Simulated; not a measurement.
Crystal: SiO2 (Cristobalite).

```
Si O
1.0
     4.98200    0.00000    0.00000
     0.00000    4.98200    0.00000
     0.00000    0.00000    6.96300
Si O
4 8
Direct
  0.79897 0.20103 0.75000
  0.70103 0.70103 0.50000
  0.20103 0.79897 0.25000
  0.29897 0.29897 0.00000
  0.10347 0.23989 0.82187
  0.26011 0.60347 0.07187
  0.89653 0.76011 0.32187
  0.73989 0.39653 0.57187
  0.60347 0.26011 0.92813
  0.76011 0.89653 0.67813
  0.39653 0.73989 0.42813
  0.23989 0.10347 0.17813
```

```yaml
Program: an electronic-structure code
Task: relaxation of cell and atoms
Functional: PBE
Dispersion: D4
Potentials_or_basis: built-in PAW
Cutoff: "420 eV (not typed: the program's choice for these potentials)"
k_mesh: 6 × 6 × 4
Occupations: fermi-dirac, width 0.05 eV
Spin: no spin polarisation
```

At the start: volume 14.40 Å³/atom.

**Question.** How do energy, volume and symmetry change on relaxing?

**Answer.** It ends after 11 steps and the volume is 13.77 Å³/atom (-4.4 %); space group P4_12_12 (No. 92, to 0.05 Å).

Step by step:
```csv
step,energy change (eV),largest force (eV/Å),volume (Å³)
1,0.0000,0.4140,172.82
2,-0.0494,0.2768,174.60
3,-0.0754,0.0812,176.30
4,-0.0877,0.0620,174.97
5,-0.1344,0.0239,167.46
6,-0.1354,0.0008,167.22
7,-0.1201,0.0009,167.22
8,-0.1258,0.0016,165.83
9,-0.1212,0.0016,165.83
10,-0.1231,0.0004,165.30
11,-0.1213,0.0004,165.30
```

Final structure:
```
Si O
1.0
     4.93303    0.00000    0.00000
     0.00000    4.93303    0.00000
     0.00000    0.00000    6.79271
Si O
4 8
Direct
  0.81104 0.18896 0.75000
  0.68896 0.68896 0.50000
  0.18896 0.81104 0.25000
  0.31104 0.31104 0.00000
  0.12701 0.23431 0.80922
  0.26569 0.62701 0.05922
  0.87299 0.76569 0.30922
  0.73431 0.37299 0.55922
  0.62701 0.26569 0.94078
  0.76569 0.87299 0.69078
  0.37299 0.73431 0.44078
  0.23431 0.12701 0.19078
```

Caveat: the plane-wave basis is chosen anew once the cell has moved, so the energies of steps on either side of that aren't comparable; the pressure holds a Pulay correction of +0.6 GPa for the finite cutoff.

Timing: the PBE+D4 cell relaxation behind this (12 atoms in its input) needed 62 s of wall time on 4 threads of Arm Neoverse V2, with a peak memory of 0.56 GiB. Launch command: `dft run input.yaml --threads 4 --pin off --max-ram 11264MiB --backend cpu --events-out ev --progress --plain --runs-dir out`. The host was shared, so the time is rough. The program was a development build.
